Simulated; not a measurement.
## Na$_{2}$Se

```yaml
crystal:
  lattice:
    - [0.00000, 3.40450, 3.40450]
    - [3.40450, 0.00000, 3.40450]
    - [3.40450, 3.40450, 0.00000]
  atoms:
    - { symbol: Na, position: [0.25000, 0.25000, 0.25000] }
    - { symbol: Na, position: [0.75000, 0.75000, 0.75000] }
    - { symbol: Se, position: [0.00000, 0.00000, 0.00000] }
```

Atom numbers follow the list: Na1, Na2, Se3.

The cell is COD entry 1011378, as deposited and not checked against the literature; nothing was relaxed. It is an old determination, and later ones may differ.

Methods: DFT, PBE, all-electron LAPW, scalar-relativistic; DFT, PBE, PAW with the program's default frozen-core files, scalar-relativistic.

For LAPW: a Γ-centred 6×6×6 k mesh, Fermi–Dirac smearing of 0.02 eV, basis error target 0.5 meV/atom, no spin polarisation. PAW takes a cutoff of 420 eV at this cell. The runs share mesh, smearing and spin set-up. Values come from LAPW unless marked.

```
Band gap        : 2.06 eV, direct at Γ
Volume per atom : 26.31 Å³
```

**Question.** Predict this quantity. Pressure at this cell.

**Answer.** 0.45 GPa.

**Question.** Predict this quantity. Löwdin charges (with 0.08 e of the cell spilling out of the atomic basis, so their sizes and signs hang on that basis).

**Answer.** Na1 0.62, Se3 -1.15 e.

**Question.** Bader charges (from the PAW run): what does the calculation give?

**Answer.** Na1 +0.80, Se3 -1.61 e.

Cost: of two timed runs behind this (inputs of 3 atoms), the shorter took 22 s of wall time and the longer 24 s, on one thread (processor not recorded). Launch command: `dft run input.yaml --threads 1 --pin off --max-ram 3072MiB --backend cpu --events-out ev --progress --plain --runs-dir out`. The program was a development build.
